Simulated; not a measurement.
**RbSb₂: what symmetry allows forces and stress to be**

```xyz
6
Lattice="6.8529 -1.9369 0.0503 6.8529 1.9369 0.0503 -2.1951 0.0000 8.3424" Properties=species:S:1:pos:R:3 pbc="T T T"
Rb   10.6990    0.0000    2.4214
Rb    0.6757    0.0000    5.8957
Sb    7.2228    0.0000    2.8339
Sb   10.1081    0.0000    7.4496
Sb    1.2312    0.0000    1.1546
Sb    4.5951    0.0000    5.5741
```

These are results of DFT PBE, scalar-relativistic, plane waves, PAW, not measurements.

Plane waves to 420 eV, a k mesh through Γ of 10×10×4 on the computed 6-atom cell and Gaussian smearing (0.05 eV); no spin polarisation.

This distorted cell has space group Cm, with 2 operations.

Without a calculation: in which directions can each atom feel a force?

A force must be left unchanged by every operation that keeps its atom in place, so it lies in the space that those operations leave fixed. Atoms that the group maps onto each other feel forces of one size.
```tsv
atom	site symmetry	operations at the site	equivalent to atom	allowed force (Cartesian)
Rb1	m	2	1	in the plane normal to (0.00, 1.00, 0.00)
Rb2	m	2	2	in the plane normal to (0.00, 1.00, 0.00)
Sb3	m	2	3	in the plane normal to (0.00, 1.00, 0.00)
Sb4	m	2	4	in the plane normal to (0.00, 1.00, 0.00)
Sb5	m	2	5	in the plane normal to (0.00, 1.00, 0.00)
Sb6	m	2	6	in the plane normal to (0.00, 1.00, 0.00)
```

That leaves 12 independent force components of 18, tied by 2 conditions that the forces sum to zero, so 10 remain. A relaxation in this cell that keeps the symmetry moves the atoms in these directions alone.

And the stress tensor?

It must be invariant under the point group, which leaves 4 independent components: yz, xy vanish.

Do the computed values obey this?

Yes. Forces (eV/Å):
```
Rb1  0.777  0.000  0.295
Rb2  0.105  0.000  0.026
Sb3 -0.871  0.000  1.325
Sb4  2.076  0.000 -0.583
Sb5 -0.737  0.000 -2.094
Sb6 -1.350  0.000  1.030
```

Stress (GPa, compression positive, xx yy zz yz xz xy): 1.28 6.48 1.42 0.00 0.31 0.00. The program imposes the same operations on density, forces and stress, so this confirms the analysis and is no independent test of the calculation.

The PBE single point behind this (6 atoms in its input) took 56 s of wall time on one thread (processor not recorded). The program was a development build.
